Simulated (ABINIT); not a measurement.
# SnSe2 (P-3m1) in ABINIT: further runs, part 3 of 3

ABINIT 10.8.3 (patched build).

### Step 5. Single point, PBEsol (cell relaxed)

Contents of run.abi:

```
# Pseudopotentials
pp_dirpath "./"
pseudos "Sn.upf, Se.upf"

# Structure
acell 3.82836263 3.8283626254 6.12170266 Angstrom
rprim
     1.0000000000     0.0000000000     0.0000000000
    -0.4999999993     0.8660254042     0.0000000000
     0.0000000000     0.0000000000     1.0000000000
ntypat 2
znucl 50 34
natom 3
typat 1 2 2
xred
     0.0000000000     0.0000000000     0.0000000000
     0.6666666700     0.3333333300     0.7411408100
     0.3333333300     0.6666666700     0.2588591900
chkprim 0
chksymtnons 0
tolsym 1.0e-6

# Plane-wave basis
ecut 43.0

# k points
kptopt 1
ngkpt 6 6 4
nshiftk 1
shiftk 0.0 0.0 0.0

# Exchange and correlation
ixc -116133

# Bands and occupations
nband 28
occopt 3
tsmear 0.05 eV

# SCF cycle
nstep 100
tolvrs 1.0e-10

# Output
iomode 3
prtwf 0
prtden 0
prteig 0
prtebands 0
```

Potentials or basis: PseudoDojo NC SR PBEsol v0.4.1 standard.

Started as:

```console
$ mpirun --bind-to none -np 4 abinit run.abi > log 2>&1
```

run.abo:

```text
.Version 10.8.3 of ABINIT
 Symmetries : space group P-3 m 1 (#164); Bravais hP (primitive hexag.)
================================================================================
 Values of the parameters that define the memory need of the present run
     intxc =       0    ionmov =       0      iscf =       7    lmnmax =       6
     lnmax =       6     mgfft =      72  mpssoang =       3    mqgrid =    3415
     natom =       3  nloc_mem =       1    nspden =       1   nspinor =       1
    nsppol =       1      nsym =      12    n1xccc =    2501    ntypat =       2
    occopt =       3   xclevel =       2
       mpw =        7084          nfft =      145800          nkpt =          24
================================================================================
================================================================================

--------------------------------------------------------------------------------
------------- Echo of variables that govern the present computation ------------
--------------------------------------------------------------------------------
 -outvars: echo values of preprocessed input variables --------
            acell      7.2345568814E+00  7.2345568727E+00  1.1568341452E+01 Bohr
              amu      1.18710000E+02  7.89600000E+01
          chkprim           0
      chksymtnons           0
             ecut      4.30000000E+01 Hartree
              ixc     -116133
         kptrlatt        6    0    0      0    6    0      0    0    4
          kptrlen      4.34073412E+01
            natom           3
            nband          28
            ngfft          45      45      72
             nkpt          24
            nstep         100
             nsym          12
           ntypat           2
           occopt           3
           prtden           0
        prtebands           0
           prteig           0
            prtwf           0
            rprim      1.0000000000E+00  0.0000000000E+00  0.0000000000E+00
                      -4.9999999930E-01  8.6602540420E-01  0.0000000000E+00
                       0.0000000000E+00  0.0000000000E+00  1.0000000000E+00
          spgroup         164
           tolsym      1.00000000E-06
           tolvrs      1.00000000E-10
           tsmear      1.83746611E-03 Hartree
            typat      1  2  2
           xangst      0.0000000000E+00  0.0000000000E+00  0.0000000000E+00
                       1.9141813167E+00  1.1051530967E+00  4.5370436680E+00
                       3.3199026621E-09  2.2103061934E+00  1.5846589920E+00
            xcart      0.0000000000E+00  0.0000000000E+00  0.0000000000E+00
                       3.6172784438E+00  2.0884366800E+00  8.5737699538E+00
                       6.2737067960E-09  4.1768733599E+00  2.9945714978E+00
             xred      0.0000000000E+00  0.0000000000E+00  0.0000000000E+00
                       6.6666666667E-01  3.3333333333E-01  7.4114081000E-01
                       3.3333333333E-01  6.6666666667E-01  2.5885919000E-01
            znucl       50.00000   34.00000

================================================================================

 chkinp: Checking input parameters for consistency.

================================================================================
== DATASET  1 ==================================================================

--- !DatasetInfo
iteration_state: {dtset: 1, }
dimensions: {natom: 3, nkpt: 24, mband: 28, nsppol: 1, nspinor: 1, nspden: 1, mpw: 7084, }
cutoff_energies: {ecut:  43.0, pawecutdg:  -1.0, }
electrons: {nelect:   4.60000000E+01, charge:   0.00000000E+00, occopt:   3.00000000E+00, tsmear:   1.83746611E-03, }
meta: {optdriver: 0, ionmov: 0, optcell: 0, iscf: 7, paral_kgb: 0, }
...

 Real(R)+Recip(G) space primitive vectors, cartesian coordinates (Bohr,Bohr^-1):
[... 75 lines left out ...]
- [ -3.97004952E-27,   8.71001481E-27,   5.99962208E-07, ]
- [ -3.97004952E-27,  -3.52984810E-26,  -5.99962208E-07, ]
force_length_stats: {min:   3.52930504E-23, max:   5.99962208E-07, mean:   3.99974805E-07, }
...

 Integrated electronic density in atomic spheres:
 ------------------------------------------------
 Atom  Sphere_radius  Integrated_density
    1        2.00000         10.46394632
    2        2.00000         13.21585712
    3        2.00000         13.21585712
================================================================================

 ----iterations are completed or convergence reached----

 Mean square residual over all n,k,spin=   11.651E-08; max=  59.161E-06
 reduced coordinates (array xred) for    3 atoms
       0.000000000000      0.000000000000      0.000000000000
       0.666666666667      0.333333333333      0.741140810000
       0.333333333333      0.666666666667      0.258859190000
 rms dE/dt=  3.2718E-06; max dE/dt=  6.9406E-06; dE/dt below (all hartree)
    1       0.000000000000      0.000000000000      0.000000000000
    2       0.000000000000      0.000000000000     -0.000006940568
    3       0.000000000000      0.000000000000      0.000006940568

 cartesian coordinates (angstrom) at end:
    1      0.00000000000000     0.00000000000000     0.00000000000000
    2      1.91418131665995     1.10515309669540     4.53704366801155
    3      0.00000000331990     2.21030619339080     1.58465899198845

 cartesian forces (hartree/bohr) at end:
    1      0.00000000000000     0.00000000000000    -0.00000000000000
    2     -0.00000000000000     0.00000000000000     0.00000059996221
    3     -0.00000000000000    -0.00000000000000    -0.00000059996221
 frms,max,avg= 2.8282490E-07 5.9996221E-07   0.000E+00  0.000E+00  0.000E+00 h/b

 cartesian forces (eV/Angstrom) at end:
    1      0.00000000000000     0.00000000000000    -0.00000000000000
    2     -0.00000000000000     0.00000000000000     0.00003085129716
    3     -0.00000000000000    -0.00000000000000    -0.00003085129716
 frms,max,avg= 1.4543441E-05 3.0851297E-05   0.000E+00  0.000E+00  0.000E+00 e/A
 length scales=  7.234556881360  7.234556872667 11.568341451641 bohr
              =  3.828362630000  3.828362625400  6.121702660000 angstroms
 Fermi (or HOMO) energy (hartree) =   0.14716   Average Vxc (hartree)=  -0.37567
 Eigenvalues (hartree) for nkpt=  24  k points:
 kpt#   1, nband= 28, wtk=  0.00694, kpt=  0.0000  0.0000  0.0000 (reduced coord)
  -1.58920   -1.58920   -1.58920   -1.58920   -1.58797   -1.58797   -1.58795   -1.58795
  -1.58755   -1.58754   -0.64351   -0.64351   -0.64226   -0.64179   -0.64179   -0.37322
  -0.31181   -0.09615    0.11427    0.11427    0.12236    0.12236    0.13346    0.16547
   0.24422    0.30363    0.30363    0.43115
      occupation numbers for kpt#   1
   2.00000    2.00000    2.00000    2.00000    2.00000    2.00000    2.00000    2.00000
   2.00000    2.00000    2.00000    2.00000    2.00000    2.00000    2.00000    2.00000
   2.00000    2.00000    2.00000    2.00000    2.00000    2.00000    1.99884    0.00009
   0.00000    0.00000    0.00000    0.00000
 prteigrs : prtvol=0 or 1, do not print more k-points.

--- !EnergyTerms
iteration_state     : {dtset: 1, }
comment             : Components of total free energy in Hartree
kinetic             :  2.03863372514193E+02
hartree             :  9.37217217538620E+01
xc                  : -6.97846532738892E+01
Ewald energy        : -1.72708118969697E+02
psp_core            :  7.96586386012953E+00
local_psp           : -2.56528793553262E+02
non_local_psp       : -1.27414941585864E+02
internal            : -3.20885549254528E+02
'-kT*entropy'       : -5.46025647273429E-06
total_energy        : -3.20885554714784E+02
total_energy_eV     : -8.73174077009986E+03
band_energy         : -3.90663862276280E+01
...

 Cartesian components of stress tensor (hartree/bohr^3)
  sigma(1 1)=  2.93546311E-07  sigma(3 2)=  0.00000000E+00
  sigma(2 2)=  2.93568240E-07  sigma(3 1)=  0.00000000E+00
  sigma(3 3)=  2.72835143E-07  sigma(2 1)= -2.28185737E-11

-Cartesian components of stress tensor (GPa)         [Pressure= -8.4335E-03 GPa]
- sigma(1 1)=  8.63643065E-03  sigma(3 2)=  0.00000000E+00
- sigma(2 2)=  8.63707580E-03  sigma(3 1)=  0.00000000E+00
- sigma(3 3)=  8.02708704E-03  sigma(2 1)= -6.71345617E-07

== END DATASET(S) ==============================================================
================================================================================

 -outvars: echo values of variables after computation  --------
            acell      7.2345568814E+00  7.2345568727E+00  1.1568341452E+01 Bohr
           etotal     -3.2088555471E+02
            fcart      7.9400990325E-27  2.6588466227E-26 -3.5293039469E-23
                      -3.9700495162E-27  8.7100148084E-27  5.9996220797E-07
                      -3.9700495162E-27 -3.5298481036E-26 -5.9996220797E-07
            rprim      1.0000000000E+00  0.0000000000E+00  0.0000000000E+00
                      -4.9999999930E-01  8.6602540420E-01  0.0000000000E+00
                       0.0000000000E+00  0.0000000000E+00  1.0000000000E+00
           strten      2.9354631117E-07  2.9356823963E-07  2.7283514281E-07
                       0.0000000000E+00  0.0000000000E+00 -2.2818573723E-11
           xangst      0.0000000000E+00  0.0000000000E+00  0.0000000000E+00
                       1.9141813167E+00  1.1051530967E+00  4.5370436680E+00
                       3.3199026621E-09  2.2103061934E+00  1.5846589920E+00
             xred      0.0000000000E+00  0.0000000000E+00  0.0000000000E+00
                       6.6666666667E-01  3.3333333333E-01  7.4114081000E-01
                       3.3333333333E-01  6.6666666667E-01  2.5885919000E-01
 Calculation completed.
```

Results:

```yaml
Free_energy: -8731.7408 eV
Pressure: 0.0 GPa
Band_gap_on_the_k_mesh: 0.67 eV, indirect (least direct gap 0.87 eV)
Valence_electrons_inside_the_program's_atomic_spheres: Sn 10.46; Se 13.22
```

Caveat: spin-orbit coupling is left out, which moves the levels of the heavy elements; this functional lacks dispersion, which binds the layers, so the pressure and a relaxed spacing across them are unreliable. A k mesh can miss the band edges.

### Step 6. Summary

```csv
task,level,potentials or basis,cell,cutoff (eV),cell freedom (optcell),optimiser (ionmov),cutoff smearing ecutsm (Ha),force stop (Ha/bohr),gap on the mesh (eV),pressure (GPa),largest force (eV/Å)
single point,PBE,PseudoDojo NC SR PBE v0.5 stringent,as given,1306,-,-,-,-,0.82,4.2,0.79
single point,PBEsol,PseudoDojo NC SR PBEsol v0.4.1 standard,as given,1061,-,-,-,-,0.72,2.4,0.62
relaxation of cell and atoms,PBEsol,PseudoDojo NC SR PBEsol v0.4.1 standard,relaxed,1170,2,2,0.5,2e-05,0.67,0.0,-
single point,PBEsol,PseudoDojo NC SR PBEsol v0.4.1 standard,cell relaxed,1170,-,-,-,-,0.67,0.0,-
```

Alike in all rows: no spin polarisation; k mesh 6 × 6 × 4; smearing fermi-dirac 0.05 eV.

Caveats: spin-orbit coupling is left out, which moves the levels of the heavy elements; this functional lacks dispersion, which binds the layers, so the pressure and a relaxed spacing across them are unreliable.

Absolute energies hang on the potentials; compare differences alone.
